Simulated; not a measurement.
A run of the program is set up as follows.

input

```
crystal:
  lattice:
    - [0.0, 2.383, 2.383]
    - [2.383, 0.0, 2.383]
    - [2.383, 2.383, 0.0]
  atoms:
    - { symbol: Lu, position: [0.0, 0.0, 0.0] }
    - { symbol: "N", position: [0.5, 0.5, 0.5] }
hamiltonian:
  xc: hse06
  pseudopotentials: { kind: paw }
kpoints:
  mp_grid: { grid: [6, 6, 6] }
  band_path:
    path:
      - [[0.0, 0.0, 0.0], [0.5, 0.0, 0.5], [0.5, 0.25, 0.75], [0.375, 0.375, 0.75], [0.0, 0.0, 0.0], [0.5, 0.5, 0.5], [0.625, 0.25, 0.625], [0.5, 0.25, 0.75], [0.5, 0.5, 0.5], [0.375, 0.375, 0.75]]
      - [[0.625, 0.25, 0.625], [0.5, 0.0, 0.5]]
    npoints: 4
scf:
  occupations: { method: fermi_dirac, width: 0.05 }
  n_extra_bands: 6
output:
  forces: true
  stress: true
  eigenvalues: true
  fatbands: false
```

Question: What does it give for the pressure?

Answer: -0.9 GPa.

Question: Predict the band gap along the path.

Answer: 0.91 eV, indirect (least direct gap 1.65 eV).

Question: Estimate the band gap on the k mesh.

Answer: 0.91 eV, indirect (least direct gap 1.65 eV).

Levels at the corners of the path, in eV from the valence-band top:
```tsv
point	band 11	band 12	band 13	band 14	band 15	band 16	band 17	band 18	band 19	band 20
Γ	-5.46	-5.46	0.00	0.00	0.00	4.48	4.48	4.48	4.63	6.77
X	-5.51	-5.49	-2.63	-0.74	-0.74	0.91	8.94	9.09	10.45	10.45
W	-5.50	-5.46	-2.86	-2.42	-2.42	5.51	5.51	9.69	10.45	10.47
K	-5.49	-5.49	-3.06	-2.61	-1.79	3.59	8.24	9.35	10.10	11.13
Γ	-5.46	-5.46	0.00	0.00	0.00	4.48	4.48	4.48	4.63	6.77
L	-5.48	-5.45	-5.44	-2.90	-2.90	7.54	7.81	8.51	8.51	13.07
U	-5.49	-5.49	-3.06	-2.61	-1.79	3.59	8.24	9.35	10.10	11.13
W	-5.50	-5.46	-2.86	-2.42	-2.42	5.51	5.51	9.69	10.45	10.47
L	-5.48	-5.45	-5.44	-2.90	-2.90	7.54	7.81	8.51	8.51	13.07
K	-5.49	-5.49	-3.06	-2.61	-1.79	3.59	8.24	9.35	10.10	11.13
U	-5.49	-5.49	-3.06	-2.61	-1.79	3.59	8.24	9.35	10.10	11.13
X	-5.51	-5.49	-2.63	-0.74	-0.74	0.91	8.94	9.09	10.45	10.45
```

Caveat: the pressure holds a Pulay correction of +0.3 GPa for the finite cutoff; spin-orbit coupling is left out, which moves the levels of the heavy elements; the PAW data sets come from PBE, with cores solved anew for the run's functional, which leaves a small shift of forces and pressure; the thresholds are loose for stress.

Time and hardware: the HSE06 band structure behind this (2 atoms in its input) took 72 s (wall time) on one NVIDIA H100 GPU, with 2 threads of AMD EPYC 7R13 (Zen 3). The host was shared, so the time is rough. The program was a development build.
